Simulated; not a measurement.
From a trial cell to the properties of TiCd

**The experiment.** The Crystallography Open Database holds a cell as deposited of tetragonal TiCd (space group P4/nmm), temperature not stated (1962): a, c = 2.904, 8.954 Å, 18.88 Å³/atom.

Method: PBE, scalar-relativistic; no spin polarisation; PAW, 420 eV, Γ-centred 12×12×4 mesh, 0.05 eV Gaussian smearing; PAW files: the program's generated set soft_2.

The chain of runs began from a cell as deposited in COD, expanded in volume.

The start, 1 % over the database's volume:

```
CELL_PARAMETERS angstrom
2.91365 0.00000 0.00000
0.00000 2.91365 0.00000
0.00000 0.00000 8.98375
ATOMIC_POSITIONS crystal
Ti 0.00000 0.50000 0.60800
Ti 0.50000 0.00000 0.39200
Cd 0.00000 0.50000 0.13000
Cd 0.50000 0.00000 0.87000
```

The steps in volume:

```tsv
run	level	k-mesh	kind	V (Å³/atom)	P (GPa)	E − E(final) (meV/atom)	gap on the mesh (eV)
1	PBE	12×12×4	cell and atoms relaxed	19.19	0.0	0.0	metal
```

The cell is relaxed to zero pressure at this level.

The final structure (symmetry read at 0.01 Å). It takes space group P4/nmm (No. 129, tetragonal). The conventional cell has a = 2.906 Å, b = 2.906 Å, c = 9.091 Å, α = 90.00°, β = 90.00°, γ = 90.00°. Around Ti (site symmetry 4mm) lie 8 Ti at 2.84 to 2.91 Å and 4 Cd at 3.11 Å. Cd (site symmetry 4mm) is surrounded by 8 Cd at 2.91 to 3.20 Å and 4 Ti at 3.11 Å. (Shells end 15 % past the nearest neighbour.)

At the final geometry the gap, band path included, is zero (metallic). The equation of state gives B0 = 81 GPa and B0′ = 5.2. Against the elements' standard states, run alike and uncorrected, the formation energy is -0.07 eV/atom. The runs in the table took roughly 1 core-minutes.

**Comparison.** The computed cell (2.906, 9.091 Å, 19.19 Å³/atom) differs from the database's by +1.7 % in volume, about +0.5 % in length. The axes miss by +0.1 %, +1.5 %. PBE usually overestimates volumes by a few per cent.

Hardware for the timed runs behind this: 2 threads of Arm Neoverse V2. The hosts were shared with other jobs. The program was a development build.
